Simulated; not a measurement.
ZnB2H8: Quadrupolar parameters

The cell is a computed structure from the Materials Project (it need not be an observed phase), taken as it stands.

```
CELL_PARAMETERS angstrom
-3.45142 3.45142 5.98616
3.45142 -3.45142 5.98616
3.45142 3.45142 -5.98616
ATOMIC_POSITIONS crystal
Zn 0.75000 0.25000 0.50000
Zn 0.00000 0.00000 0.00000
B 0.81422 0.12500 0.18922
B 0.93578 0.62500 0.81078
B 0.37500 0.06422 0.18922
B 0.87500 0.18578 0.81078
H 0.90519 0.70491 0.69900
H 0.00591 0.20619 0.30100
H 0.84481 0.04381 0.29972
H 0.74409 0.54509 0.70028
H 0.79381 0.99409 0.69900
H 0.29509 0.09481 0.30100
H 0.45491 0.25591 0.29972
H 0.95619 0.15519 0.70028
H 0.02428 0.75178 0.05330
H 0.69847 0.97098 0.94670
H 0.72572 0.27902 0.22750
H 0.05153 0.49822 0.77250
H 0.02902 0.30153 0.05330
H 0.24822 0.97572 0.94670
H 0.50178 0.94847 0.22750
H 0.72098 0.27428 0.77250
```

Atom numbers follow the list; atoms alike are taken as one site, whose name carries the number of the first.

The numbers come from a DFT calculation (r2SCAN, plane waves and PAW, scalar-relativistic, 500 eV cutoff, Γ-centred 6×6×6 k-points, Fermi–Dirac smearing 0.02 eV).

Conventions: |V_zz| ≥ |V_yy| ≥ |V_xx|, η = (V_xx − V_yy)/V_zz, C_Q = eQV_zz/h. Directions are in the Cartesian axes of the cell vectors above, for the atom listed; none is given where the gradient is under 0.02 or η is above 0.95.

```csv
site,first atom,first shell,V_zz (10²¹ V/m²),η,"direction of V_zz (x, y, z)"
Zn,1,8 H at 1.84–2.14 Å,1.66,0.63,0.00 0.00 1.00
B,3,4 H at 1.21–1.23 Å,0.93,0.39,-0.46 0.00 0.89
H7,7,1 B at 1.23 Å; also 1 Zn at 1.84 Å,1.63,0.33,0.07 -0.60 0.80
H15,15,1 B at 1.21 Å,1.84,0.13,0.81 0.57 -0.12
```

At H7 and H15 V_zz points along its bond to B (within 5°) in each case.

With these PAW files V_zz is typically within 2 to 3 % of all-electron values, but misses above 10 % occur on Zn. The lattice is static: at room temperature BH₄ may turn and average the couplings of its hydrogen.

Hardware: 1 thread of Arm Neoverse V1 (aarch64; 8 cores open to the job, memory cap 2.5 GiB, no GPU), a shared host with a load of 0.3 a core. Wall time 1.9 min, CPU time 1.9 min, peak memory 1.4 GiB.
